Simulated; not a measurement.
A plane-wave DFT run (scalar-relativistic PAW potentials unless the input names others): input and command.

```yaml
crystal:
  lattice:
    - [1.8048137541, -1.8048137541, 0.0]
    - [1.8048137541, 0.0, -1.8048137541]
    - [9.8173312278, 9.8173312278, 9.8173312278]
  atoms:
    - { symbol: B, position: [1.0, 0.0, 0.2910547754] }
    - { symbol: B, position: [0.3333333333, 0.3333333333, 0.1684950755] }
    - { symbol: B, position: [0.6666666667, 0.6666666667, 0.4136144753] }
    - { symbol: B, position: [1.0, 1.0, 0.6587338752] }
    - { symbol: B, position: [0.3333333333, 0.3333333333, 0.5361741753] }
    - { symbol: B, position: [0.6666666667, 0.6666666667, 0.0459353755] }
    - { symbol: "N", position: [0.6666666667, 0.6666666667, 0.3216947004] }
    - { symbol: "N", position: [0.0, 0.0, 0.1991350004] }
    - { symbol: "N", position: [0.3333333333, 0.3333333333, 0.4442544003] }
    - { symbol: "N", position: [0.6666666667, 0.6666666667, 0.6893738002] }
    - { symbol: "N", position: [0.0, 0.0, 0.5668141002] }
    - { symbol: "N", position: [0.3333333333, 0.3333333333, 0.0765753005] }
basis:
  ecutwfc: "80 eV"
kpoints:
  mp_grid: { grid: [10, 10, 2] }
hamiltonian:
  xc: r2scan
scf:
  occupations: { method: gaussian, width: 0.05 }
  max_iter: 60
output:
  forces: true
  eigenvalues: true
  stress: true
```

```bash
dft run input.yaml --threads 2 --pin off --max-ram 5120MiB --backend cpu --events-out ev --progress --plain --runs-dir out
```

Abridged log:
```
Basis set: ecut = 80 eV, 139 PW (Γ), exchange–correlation on 32×32×200 points (64 copies of the dense FFT grid, shifted against one another)
Bands: 36, of which v1, the nominal top of the filled ones, is band 24 counted from 1 (23 counted from 0)
Symmetry: 6 space group operations
k-points: 28 of 200 (time reversal used)
SCF iter   1: F=—  HF=-3093.440694 eV  |F-HF|=—  |Δ(HF+E_count)|=         —  Δρ=3.43e-1  dr2=9.32e1  dr2_τ=6.93e0  ethr=1.77e-3  ⟨swp⟩=7.9  Hψ=5614  notcnv=0  defer=74
SCF iter   2: F=—  HF=-3058.811651 eV  |F-HF|=—  |Δ(HF+E_count)|=    3.46e1  Δρ=6.93e-2  dr2=2.11e1  dr2_τ=4.00e-1  ethr=1.77e-3  ⟨swp⟩=4.5  Hψ=3564  notcnv=0  defer=127
SCF iter   3: F=—  HF=-3196.577028 eV  |F-HF|=—  |Δ(HF+E_count)|=    1.38e2  Δρ=3.38e-1  dr2=5.61e3  dr2_τ=6.84e0  ethr=1.77e-3  ⟨swp⟩=16.7  Hψ=8532  notcnv=0  defer=109  recentre
automatic band count: iteration 3 solves 34 bands in place of 36: the levels show a gap, and the empty bands left out lie too high to hold charge; the band table lists the bands solved (type scf.n_extra_bands for more)
SCF iter   4: F=—  HF=-3057.963237 eV  |F-HF|=—  |Δ(HF+E_count)|=    1.39e2  Δρ=3.94e-2  dr2=2.47e1  dr2_τ=5.36e-2  ethr=1.77e-3  ⟨swp⟩=8.7  Hψ=5801  notcnv=0  defer=101
SCF iter   5: F=—  HF=-3058.933413 eV  |F-HF|=—  |Δ(HF+E_count)|=   9.70e-1  Δρ=6.21e-2  dr2=6.61e1  dr2_τ=1.05e-1  ethr=1.77e-3  ⟨swp⟩=7.2  Hψ=2669  notcnv=0  defer=83  recentre
automatic band count: iteration 5 solves 33 bands in place of 34: the levels show a gap, and the empty bands left out lie too high to hold charge; the band table lists the bands solved (type scf.n_extra_bands for more)
SCF iter   6: F=—  HF=-3057.500233 eV  |F-HF|=—  |Δ(HF+E_count)|=    1.43e0  Δρ=3.14e-2  dr2=2.19e1  dr2_τ=1.45e-2  ethr=1.77e-3  ⟨swp⟩=6.6  Hψ=4032  notcnv=0  defer=87
automatic band count: iteration 6 solves 36 bands in place of 33: the levels no longer show a gap clear of their residuals, so the SCF keeps every band
SCF iter   7: F=—  HF=-3056.740760 eV  |F-HF|=—  |Δ(HF+E_count)|=   7.59e-1  Δρ=1.30e-2  dr2=2.02e0  dr2_τ=5.12e-3  ethr=1.77e-3  ⟨swp⟩=1.9  Hψ=1396  notcnv=0  defer=150
SCF iter   8: F=—  HF=-3056.674631 eV  |F-HF|=—  |Δ(HF+E_count)|=   6.61e-2  Δρ=2.06e-2  dr2=5.62e0  dr2_τ=1.05e-2  ethr=1.77e-3  ⟨swp⟩=2.0  Hψ=1388  notcnv=0  defer=144  recentre
   ...
SCF iter  17: F=—  HF=-3056.571562 eV  |F-HF|=—  |Δ(HF+E_count)|=   1.83e-5  Δρ=9.70e-5  dr2=4.77e-5  dr2_τ=9.07e-7  ethr=3.71e-6  ⟨swp⟩=1.0  Hψ=860  notcnv=0  defer=148
SCF iter  18: F=—  HF=-3056.571559 eV  |F-HF|=—  |Δ(HF+E_count)|=   3.08e-6  Δρ=8.13e-5  dr2=3.85e-5  dr2_τ=1.07e-7  ethr=9.95e-8  ⟨swp⟩=2.1  Hψ=1303  notcnv=0  defer=148
SCF iter  19: F=—  HF=-3056.571559 eV  |F-HF|=—  |Δ(HF+E_count)|=   4.30e-8  Δρ=5.60e-5  dr2=1.34e-5  dr2_τ=3.33e-8  ethr=8.03e-8  ⟨swp⟩=1.1  Hψ=883  notcnv=0  defer=148
SCF iter  20: F=—  HF=-3056.571559 eV  |F-HF|=—  |Δ(HF+E_count)|=   1.28e-7  Δρ=5.13e-5  dr2=3.81e-5  dr2_τ=2.94e-8  ethr=2.79e-8  ⟨swp⟩=1.7  Hψ=913  notcnv=0  defer=148  recentre
SCF iter  21: F=—  HF=-3056.571559 eV  |F-HF|=—  |Δ(HF+E_count)|=   4.04e-7  Δρ=1.33e-5  dr2=6.28e-7  dr2_τ=1.61e-9  ethr=2.79e-8  ⟨swp⟩=1.0  Hψ=861  notcnv=0  defer=148
SCF iter  22: F=—  HF=-3056.571559 eV  |F-HF|=—  |Δ(HF+E_count)|=   2.25e-8  Δρ=4.97e-6  dr2=3.84e-7  dr2_τ=4.32e-10  ethr=1.31e-9  ⟨swp⟩=2.1  Hψ=1312  notcnv=0  defer=148
SCF iter  23: F=—  HF=-3056.571559 eV  |F-HF|=—  |Δ(HF+E_count)|=   5.06e-9  Δρ=4.46e-6  dr2=4.57e-7  dr2_τ=6.61e-10  ethr=8.00e-10  ⟨swp⟩=1.1  Hψ=864  notcnv=0  defer=148
SCF iter  24: F=-3056.571559 eV  HF=-3056.571559 eV  |F-HF|=3.54e-8  |Δ(HF+E_count)|=   7.38e-9  Δρ=1.61e-6  dr2=3.70e-8  dr2_τ=5.50e-11  ethr=2.08e-10  ⟨swp⟩=16.3  Hψ=5758  notcnv=0
SCF 1 converged in 24 iterations: F = -3056.571559 eV  dr2 = 3.70e-8
SCF converged after 24 iterations
Free energy (F): -3056.571559 eV
Harris-Foulkes:  -3056.571559 eV  (|F-HF|=3.54e-8)
Internal energy: -3056.564766 eV  (E = F + TS)
E sigma→0 (E₀):  -3056.568162 eV
Entropy (-TS):   -0.006792 eV (-0.566 meV/atom)
Fermi energy:    10.623766 eV
--- Forces (eV/Å), atoms counted from 1 ---
  atom   1  B      0.24669205     0.24669205     0.24669205
  atom   2  B      0.62033815     0.62033815     0.62033815
  atom   3  B      0.22885044     0.22885044     0.22885044
  atom   4  B      1.21571313     1.21571313     1.21571313
  atom   5  B      0.25588700     0.25588700     0.25588700
  atom   6  B     -0.15252834    -0.15252834    -0.15252834
  atom   7  N     -0.21490075    -0.21490075    -0.21490075
  atom   8  N     -0.15300807    -0.15300807    -0.15300807
  atom   9  N     -0.30053484    -0.30053484    -0.30053484
  atom  10  N      1.49776003     1.49776003     1.49776003
  atom  11  N     -1.12746568    -1.12746568    -1.12746568
  atom  12  N     -2.11510833    -2.11510833    -2.11510833
--- Stress (GPa, compression-positive) ---
       53.001750       0.044004       0.044004
        0.044004      53.001750       0.044004
        0.044004       0.044004      53.001750
  P = ⅓ Tr σ = 53.0018 GPa (530.018 kbar)
```

**Question.** What should be changed?

**Answer.** The fault is a cutoff far too low (basis.ecutwfc: 500 → "80 eV", the first being the value of the sound run). Setting it back cures it. The log, from which this was withheld above, says: «Warning: basis.ecutwfc = 80 eV is below the records' recommended 500 eV, and the density's cutoff is lower with it unless basis.ecutrho_ratio is high enough to keep the records' density cutoff: compare with a run at a higher cutoff» The run converged all the same, with an energy at zero smearing 16.8 eV/atom above the reference's, pressure 53.00 GPa, largest force 3.663 eV/Å, no gap on the mesh, so convergence alone doesn't show that an input is right. A reference run from the same start on usual settings converged with pressure -2.53 GPa, largest force 3.364 eV/Å, no gap on the mesh.

Time: 3.3 s on 2 threads of Arm Neoverse V2, on a shared host, peak memory 0.26 GiB.